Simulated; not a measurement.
Runs of the program on Ta. It takes space group P6_3/mmc (No. 194, hexagonal). Conventional cell: a = 2.900 Å, b = 2.900 Å, c = 5.166 Å, α = 90.00°, β = 90.00°, γ = 120.00°. Ta (site symmetry -6m2) is surrounded by 12 Ta at 2.90 to 3.08 Å. This isn't the form of Ta at room conditions, which is bcc.

| task | level | cutoff (eV) | smearing | basis error allowed | gap on the mesh (eV) | pressure (GPa) | V0 of scaled cells (Å³/atom) | B0 (GPa) |
| --- | --- | --- | --- | --- | --- | --- | --- | --- |
| single point | LDA | 252 | gaussian 0.1 eV | 0.001 eV/atom | none | -12.0 | - | - |
| single point | PBEsol | 252 | fermi-dirac 0.05 eV | 0.001 eV/atom | none | (a) | - | - |
| equation of state | PBEsol | - | fermi-dirac 0.05 eV | 0.0005 eV/atom | - | - | 18.09 | 202 |
| equation of state | PBEsol | - | fermi-dirac 0.05 eV | 0.001 eV/atom | - | - | 18.09 | 202 |
| band structure | r2SCAN | 252 | fermi-dirac 0.05 eV | 0.001 eV/atom | - | -3.6 | - | - |

Alike in all rows: potentials or basis all-electron LAPW, scalar-relativistic; no spin polarisation; cell as given; k mesh 11 × 11 × 5.

Estimate the missing entries.

(a) -7.3.

Caveats: the cell was scaled at fixed shape and fractional positions, which overstates the stiffness of a crystal with free parameters, most of all of layers and chains (some runs).

A k mesh can miss the band edges, and the runs leave out spin-orbit coupling on Ta.

A gap of «none» marks a metal or a gap under the smearing width.

Not every run made on this cell is shown here.

Wall-clock times with 2 atoms in the input: PBEsol single point, 24 s; LDA single point, 28 s; r2SCAN band structure, 28 s; PBEsol equation of state (2 runs), 3.3 to 11 min each. They ran on one thread of various Arm Neoverse and Intel Xeon processors. The times give a sense of scale, and aren't a controlled comparison. The hosts were shared with other jobs. The program was a development build.
